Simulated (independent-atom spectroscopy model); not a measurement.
# RbAlO₂: ion backscattering

Material: RbAlO₂, density 3.877 g/cm³ (from a cell in the Crystallography Open Database). Simulated ion backscattering from a thin film (Rutherford cross sections with L'Ecuyer screening, mean atomic weights, no energy loss or resonances); ideal resolution, and atoms about as light as the ion give no peak.

Conditions: 2 MeV ⁷Li ions, scattering angle 150°.

```
energy (keV)  assignment  relative intensity  kinematic factor  cross section (b/sr)
         343           O                 6.5            0.1716                 0.147
         740          Al                11.1            0.3699                 0.499
        1471          Rb               100.0            0.7356                  4.49
```
